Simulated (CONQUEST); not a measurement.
# ZnSiAs2 under changes of volume

One of the cells (21.493 Å³/atom); the others are scaled copies at fixed shape and fractional positions:

```xyz
16
Lattice="5.6070 0.0000 0.0000 0.0000 5.6070 0.0000 0.0000 0.0000 10.9387" Properties=species:S:1:pos:R:3 pbc="T T T"
As    1.4735    1.4017    1.3673
As    4.2769    4.2052    6.8367
As    1.4017    4.1335    9.5713
As    4.2052    1.3300    4.1020
As    1.4017    4.2769    4.1020
As    4.2052    1.4735    9.5713
As    1.3300    1.4017    6.8367
As    4.1335    4.2052    1.3673
Zn    0.0000    2.8035    2.7347
Zn    2.8035    0.0000    8.2040
Zn    0.0000    0.0000    0.0000
Zn    2.8035    2.8035    5.4693
Si    0.0000    2.8035    8.2040
Si    2.8035    0.0000    2.7347
Si    0.0000    0.0000    5.4693
Si    2.8035    2.8035    0.0000
```

The cell is a database's computed one.

* Program: CONQUEST 1.3
* Functional: PBE
* Potentials or basis: PseudoDojo NC PBE, DZP, grid of 60 × 60 × 108 points
* k mesh: 5 × 5 × 3
* Occupations: fermi-dirac, width 0.05 eV
* Spin: no spin polarisation

```csv
volume (Å³/atom),energy over the lowest point (meV/atom),pressure (GPa),gap on the mesh (eV),largest force (eV/Å)
20.204,58.82,9.3,1.05,0.013
20.633,37.16,7.0,1.10,0.013
21.063,20.94,5.1,1.14,0.041
21.493,9.64,3.3,1.18,0.063
21.923,?,?,?,?
22.353,0.00,0.5,0.92,0.096
22.783,0.68,-0.9,0.77,0.106
```

Q: What does the run at 21.923 Å³/atom give?

A: Energy over the lowest point 2.98 meV/atom; pressure 1.7 GPa; gap on the mesh 1.08 eV; largest force 0.076 eV/Å.

Worked out: A Birch-Murnaghan fit of order 3 (a polynomial in V^(-2/3)) to the other rows has its minimum at 22.48 Å³/atom with B0 = V·E''(V) = 67 GPa and B' = 4.7 at fixed shape and positions, which overstates the stiffness. It gives 2.83 meV/atom at 21.923 Å³/atom, against the run's 2.98, and -dE/dV = 1.8 GPa, against 1.7. 

Energies are extrapolated to zero smearing.

Caveats: an odd mesh through Γ misses points on the zone boundary, where band edges often lie; the basis of atomic orbitals isn't converged, which shifts pressures, moduli and gaps. Spin-orbit coupling on As is left out.

Time and hardware: 7 timed runs behind this (PBE equation of state) took 2.2 to 2.4 min of wall time each (median 2.3 min), on one thread of AMD EPYC 9B14 (Zen 4). Launch command: `OMP_NUM_THREADS=1 Conquest`. The hosts were shared with other jobs.
